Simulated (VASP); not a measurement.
A run of VASP 6.6.1:

File INCAR:

```
  ALGO = Normal
  EDIFF = 1E-6
  ENCUT = 520
  GGA = PE
  ISIF = 2
  ISMEAR = 0
  LASPH = True
  LCHARG = True
  LELF = True
  LREAL = False
  LVHAR = True
  LWAVE = False
  NBANDS = 16
  NELM = 100
  PREC = Accurate
  SIGMA = 0.05
```

The input KPOINTS:

```
k-points
0
Gamma
  8 8 8
```

File POSCAR:

```
InP
1.0
    0.0000000000      2.9305000000      2.9305000000
    2.9305000000      0.0000000000      2.9305000000
    2.9305000000      2.9305000000      0.0000000000
In P
1 1
Direct
    0.0000000000     -0.0682477393      0.0000000000
    0.7500000000      0.7500000000      0.7500000000
```

Potentials or basis: VASP PAW PBE potentials, release 64 (In_d, P).

The run is started by

```console
$ cat potpaw_PBE.64/In_d/POTCAR potpaw_PBE.64/P/POTCAR > POTCAR
$ mpirun -np 1 vasp_std > vasp.out
```

Hardware: 1 thread of Intel(R) Xeon(R) 6975P-C (Granite Rapids), on a shared host.

Question: Estimate the wall time of this run.

Answer: It took 40 s on 1 thread of Intel(R) Xeon(R) 6975P-C (Granite Rapids) (shared host), peak memory 0.25 GiB. Counts: scf iterations 13, k points 150.
